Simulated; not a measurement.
Here is a calculation.

The input input.yaml:

```yaml
crystal:
  lattice:
    - [6.40523845, 0.0, 0.0]
    - [0.0, 6.40523845, 0.0]
    - [0.0, 0.0, 4.18432545]
  atoms:
    - { symbol: Ca, position: [0.0, 0.0, 0.0] }
    - { symbol: Ca, position: [0.5, 0.5, 0.5] }
    - { symbol: Cl, position: [0.19679613, 0.80320387, 0.5] }
    - { symbol: Cl, position: [0.30320387, 0.30320387, 0.0] }
    - { symbol: Cl, position: [0.80320387, 0.19679613, 0.5] }
    - { symbol: Cl, position: [0.69679613, 0.69679613, 0.0] }
hamiltonian:
  xc: lda
  pseudopotentials: { kind: paw }
kpoints:
  mp_grid: { grid: [4, 4, 7] }
  band_path:
    path:
      - [[0.0, 0.0, 0.0], [0.0, 0.5, 0.0], [0.5, 0.5, 0.0], [0.0, 0.0, 0.0], [0.0, 0.0, 0.5], [0.0, 0.5, 0.5], [0.5, 0.5, 0.5], [0.0, 0.0, 0.5]]
      - [[0.0, 0.5, 0.0], [0.0, 0.5, 0.5]]
      - [[0.5, 0.5, 0.0], [0.5, 0.5, 0.5]]
    npoints: 14
scf:
  occupations: { method: fermi_dirac, width: 0.05 }
  n_extra_bands: 15
output:
  forces: true
  stress: true
  eigenvalues: true
  fatbands: true
  write_density: true
  write_potential: true
  elf: true
  volumetric_format: npy
```

Potentials or basis: built-in PAW.

Launch:

```sh
$ dft run input.yaml --threads 2 --pin off --max-ram 5632MiB --backend cpu --events-out ev --progress --plain --runs-dir out
```

Q: What does it give for the band gap along the path?

A: 5.05 eV, direct.

Q: Predict the band gap on the k mesh.

A: 5.05 eV, direct.

Q: What does it give for the largest force?

A: 0.081 eV/Å.

Stress tensor (GPa, compression positive):
```
-2.68  0.00  0.00
 0.00 -2.68  0.00
 0.00  0.00 -3.19
```

Caveat: the PAW data sets come from PBE, with cores solved anew for the run's functional, which leaves a small shift of forces and pressure.

The LDA band structure behind this (6 atoms in its input) took 56 s on 2 threads of Intel Xeon at 2.5 GHz (Skylake/Cascade Lake), with a peak memory of 0.69 GiB. The host was shared with other jobs. The program was a development build.
